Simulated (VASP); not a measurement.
A run of VASP 6.6.1 is set up as follows.

INCAR

```
PREC = Accurate
ENCUT = 520
EDIFF = 1E-6
ISMEAR = 0
SIGMA = 0.05
LREAL = F
LASPH = T
NELM = 80
ALGO = Normal
ISIF = 2
LWAVE = F
LCHARG = F
GGA = PE
NBANDS = 21
```

Contents of KPOINTS:

```
Automatic mesh
0
Gamma
  6 6 4
```

File POSCAR:

```
MgCdTe2
1.0
    4.6492545743      0.0000000000      0.0000000000
    0.0000000000      4.6492545743      0.0000000000
    0.0000000000      0.0000000000      6.5380788167
Mg Cd Te
1 1 2
Direct
    0.4079422318      0.5000000000      0.5000000000
    0.0682697947      0.0000000000      0.0000000000
   -0.0857588347      0.5000000000      0.2560865045
    0.5431489864      0.0000000000      0.7439134955
```

Potentials or basis: VASP PAW PBE potentials, release 64 (Mg, Cd, Te).

Launch:

```sh
$ cat potpaw_PBE.64/Mg/POTCAR potpaw_PBE.64/Cd/POTCAR potpaw_PBE.64/Te/POTCAR > POTCAR
$ mpirun -np 1 vasp_std > vasp.out
```

Problem. Predict the pressure.

Solution. -0.7 GPa.

Problem. Estimate the largest force.

Solution. 0.548 eV/Å.

Problem. Predict the band gap on the k mesh.

Solution. 1.09 eV, direct.

Stress tensor (GPa, compression positive):
```
-0.40  0.00 -0.18
 0.00 -1.36  0.00
-0.18  0.00 -0.47
```

Caveat: spin-orbit coupling is left out, which moves the levels of the heavy elements.

Time and hardware: the PBE single point behind this (4 atoms in its input) took 2.3 min of wall time on one MPI rank of Intel Xeon Platinum 8488C (Sapphire Rapids). The host was shared, so the time is rough.
